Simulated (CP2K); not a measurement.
SnS2 (Berndtite-2T):

```
CELL_PARAMETERS angstrom
3.63900 0.00000 0.00000
-1.81950 3.15147 0.00000
0.00000 0.00000 5.86800
ATOMIC_POSITIONS crystal
Sn 0.00000 0.00000 0.00000
S 0.66667 0.33333 0.75000
S 0.33333 0.66667 0.25000
```

Base run:

```yaml
Program: CP2K 2026.2
Functional: PBEsol
Potentials_or_basis: POTENTIAL_UZH Sn GTH-PBE-q4, S GTH-PBE-q6; TZVP-MOLOPT-PBE-GTH basis
Density_cutoff: 6123 eV
k_mesh: 8 × 8 × 5
Occupations: gaussian, width 0.1 eV
Spin: no spin polarisation
```

Its results: band gap on the k mesh 1.31 eV, indirect (least direct gap 1.80 eV); pressure 4.5 GPa; largest force 0.602 eV/Å.

Question: The run is repeated on the same cell with these changes: functional from PBEsol to PBE; occupations from gaussian, width 0.1 eV to gaussian, width 0.05 eV. What comes out?

Answer: Band gap on the k mesh 1.38 eV, indirect (least direct gap 1.87 eV); pressure 5.8 GPa; largest force 0.523 eV/Å.

Caveats: spin-orbit coupling is left out, which moves the levels of the heavy elements; an odd mesh through Γ misses points on the zone boundary, where band edges often lie; this functional lacks dispersion, which binds the layers, so the pressure and a relaxed spacing across them are unreliable; the basis of atomic orbitals isn't converged, which shifts pressures, moduli and gaps; the potentials were made for another functional, which shifts forces and pressure (some runs).

Wall-clock times with 3 atoms in the input: PBEsol single point, 15 s; PBE single point, 15 s. They ran on one thread of Arm Neoverse V2. Launch command: `OMP_NUM_THREADS=1 cp2k.psmp -i sns2_scf.inp -o sns2_scf.out`. This isn't a like-for-like benchmark. The hosts were shared with other jobs, which can slow a run.
